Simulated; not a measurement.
# Sn2Pt under changes of volume

One of the cells (22.102 Å³/atom); the others are scaled copies at fixed shape and fractional positions:

```
CELL_PARAMETERS angstrom
0.00000 3.21250 3.21250
3.21250 0.00000 3.21250
3.21250 3.21250 0.00000
ATOMIC_POSITIONS crystal
Pt 0.00000 0.00000 0.00000
Sn 0.75000 0.75000 0.75000
Sn 0.25000 0.25000 0.25000
```

| Quantity | Value |
| --- | --- |
| Program | unnamed code |
| Functional | PBE |
| Potentials or basis | built-in PAW |
| Cutoff | 420 eV (not typed: the program's choice for these potentials) |
| k mesh | 7 × 7 × 7 |
| Occupations | fermi-dirac, width 0.05 eV |
| Spin | no spin polarisation |

| volume (Å³/atom) | energy over the lowest point (meV/atom) | pressure (GPa) |
| --- | --- | --- |
| 20.776 | 114.87 | 15.6 |
| 21.218 | ? | ? |
| 21.660 | 46.80 | 9.2 |
| 22.102 | 25.19 | 6.5 |
| 22.544 | 10.66 | 4.1 |
| 22.986 | 2.51 | 2.0 |
| 23.428 | 0.00 | 0.0 |

Question: What does the run at 21.218 Å³/atom give?

Answer: Energy over the lowest point 76.40 meV/atom; pressure 12.2 GPa.

Worked out: A Birch-Murnaghan fit of order 3 (a polynomial in V^(-2/3)) to the other rows has its minimum at 23.42 Å³/atom with B0 = V·E''(V) = 97 GPa and B' = 5.0. It gives 76.38 meV/atom at 21.218 Å³/atom, against the run's 76.40, and -dE/dV = 12.3 GPa, against 12.2.

Energies are extrapolated to zero smearing.

Time and hardware: 7 timed runs behind this (PBE single point; inputs of 3 atoms) took 0.65 to 0.93 s of wall time each (median 0.7 s), on 2 threads of Intel Xeon 6975P-C (Granite Rapids). Launch command: `dft run input.yaml --threads 2 --pin off --max-ram 5120MiB --backend cpu --events-out ev --progress --plain --runs-dir out`. The hosts were shared, and the program was a development build.
